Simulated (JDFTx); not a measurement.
Runs of JDFTx 1.7.0 (patched build) on ScS. Symmetry: Fm-3m, No. 225, cubic system. The conventional cell has a = 5.166 Å, b = 5.166 Å, c = 5.166 Å, α = 90.00°, β = 90.00°, γ = 90.00°. Sc (site symmetry m-3m) has 6 S at 2.58 Å as nearest neighbours. Around S (site symmetry m-3m) lie 6 Sc at 2.58 Å. 

| task | level | potentials or basis | max SCF steps | SCF threshold on the energy | solver of the electrons | further solve for the empty bands | band ratio of the Davidson solver | gap on the mesh (eV) | pressure (GPa) |
| --- | --- | --- | --- | --- | --- | --- | --- | --- | --- |
| single point | PBE | PseudoDojo-SR-PBE-0.5-standard with smoothed tails | 100 | 1e-09 Ha | scf | yes | - | none | 3.1 |
| single point | PBEsol | PseudoDojo-SR-PBEsol-0.4.1-standard with smoothed tails | 100 | 1e-09 Ha | scf | yes | - | none | (a) |
| single point | revPBE | PseudoDojo-SR-PBE-0.5-standard with smoothed tails | 100 | 1e-09 Ha | scf | yes | - | none | 5.0 |
| single point | BLYP | PseudoDojo-SR-PBE-0.5-standard with smoothed tails | 100 | 1e-09 Ha | scf | yes | - | none | 8.6 |

Alike in all rows: no spin polarisation; cell as given; k mesh 9 × 9 × 9; cutoff (eV) 1061; smearing fermi-dirac 0.05 eV.

Task: Estimate the missing entries.

Result: (a) -1.3.

Caveats: the potentials were made for another functional, which shifts forces and pressure (some runs).

A gap of «none» marks a metal or a gap under the smearing width.

Wall times with 2 atoms in the input: PBE single point, 79 s; PBEsol single point, 79 s; BLYP single point, 82 s; revPBE single point, 84 s. They ran on one thread of Arm Neoverse V1. Launch command: `jdftx -c 1 -i ScS.in -o ScS.out`. The times give a sense of scale, and aren't a controlled comparison. The hosts were shared with other jobs.
